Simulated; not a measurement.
**MnN: the effect of Hubbard term**

MnN:

```xyz
2
Lattice="0.0000 2.1155 2.1155 2.1155 0.0000 2.1155 2.1155 2.1155 0.0000" Properties=species:S:1:pos:R:3 pbc="T T T"
Mn    0.0000    0.0000    0.0000
N     3.1732    3.1732    3.1732
```

Measurements of this composition are mostly on another form, of space group No. 139.

Alike in all runs:

- Program: an electronic-structure code
- Task: single point
- Functional: PBE
- Potentials or basis: built-in PAW
- Cutoff: 420 eV (not typed: the program's choice for these potentials)
- k mesh: 8 × 8 × 8
- Occupations: fermi-dirac, width 0.05 eV
- Spin: collinear spin, ferromagnetic start
- Starting moments: [4.0, 0.0] μB
- Hubbard projectors: ortho-atomic (the default)
- Double counting: fll (the default)

Task: One run gave: pressure 94.9 GPa; moment 4.00 μB. Which Hubbard term did it use?
A. Mn d U = 5 eV
B. Mn d U = 2 eV
C. Mn d U = 4 eV
D. Mn d U = 6 eV
E. Mn d U = 8 eV

Result: E.

```tsv
Hubbard term	pressure (GPa)	moment (μB)
Mn d U = 2 eV	36.0	2.64
Mn d U = 3 eV	47.1	3.00
Mn d U = 4 eV	59.5	3.36
Mn d U = 5 eV	73.8	3.71
Mn d U = 6 eV	87.1	4.00
Mn d U = 8 eV	94.9	4.00
```

Caveats: the magnetic or orbital state may not be the lowest; the pressure on the cell as given is tens of GPa; a cell with one magnetic atom can't hold antiferromagnetic order, which such compounds often take.

Run times: 6 timed runs behind this (PBE+U single point; inputs of 2 atoms) took 1.9 to 3.8 s of wall time each (median 2.4 s), on 2 threads of Arm Neoverse V2. Launch command: `dft run input.yaml --threads 2 --pin off --max-ram 5632MiB --backend cpu --events-out ev --progress --plain --runs-dir out`. The hosts were shared with other jobs. The program was a development build.
